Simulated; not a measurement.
What moves the pressure of GdIn?

```
CELL_PARAMETERS angstrom
3.79966 0.00000 0.00000
0.00000 3.79966 0.00000
0.00000 0.00000 3.79966
ATOMIC_POSITIONS crystal
Gd 0.00000 0.00000 0.00000
In 0.50000 0.50000 0.50000
```

Atoms are numbered in the order listed.

The conventional cell has a = 3.800 Å, b = 3.800 Å, c = 3.800 Å, α = 90.00°, β = 90.00°, γ = 90.00°. Gd (atom 1) is surrounded by 8 In at 3.29 Å. In (atom 2) is surrounded by 8 Gd at 3.29 Å.

The cell is the one relaxed in the Materials Project (mp-21005), not relaxed further here; entries there can be hypothetical.

Where the f shell is localised, expect the real compound to differ from this run without U.

The magnetic state is the one reached from the start moments; no search over orders was made, so it needn't be the ground state.

All numbers below come from an electronic-structure code, DFT, PBEsol, all-electron LAPW, scalar-relativistic.

Numerical set-up: a Γ-centred 9×9×9 k mesh, Fermi–Dirac smearing of 0.05 eV, basis error target 1 meV/atom, spin-polarised from start moments Gd1 7 μB.

Spin–orbit coupling is off unless a change turns it on.

In this reference run the pressure is -2.4 GPa (positive in compression). Each change below is made alone, on the same k mesh, with fractional coordinates held unless an atom is moved; x, y and z are the Cartesian axes.

(1) One change shifts the pressure by -2.1 GPa. Which?
A. no relativity
B. volume scaled by 1.03
C. functional r2scan
D. atom 1 (Gd) moved by (0.0212, 0.0212, 0.0000) Å
E. functional lda
F. volume scaled by 0.97

Answers

(1) E. The others give: functional r2scan, +2.0 GPa; atom 1 (Gd) moved by (0.0212, 0.0212, 0.0000) Å, 0.0 GPa; volume scaled by 0.97, +1.6 GPa; volume scaled by 1.03, -1.3 GPa; no relativity, +5.7 GPa.

Run times: 7 timed runs behind this (inputs of 2 atoms) needed 19 s to 3.9 min of wall time each (median 38 s), on one thread of Arm Neoverse V1 (where recorded). Launch command of the longest: `dft run input.yaml --threads 1 --pin off --max-ram 3072MiB --backend cpu --events-out ev --progress --plain --runs-dir out`. Some hosts were shared with other jobs. The program was a development build.
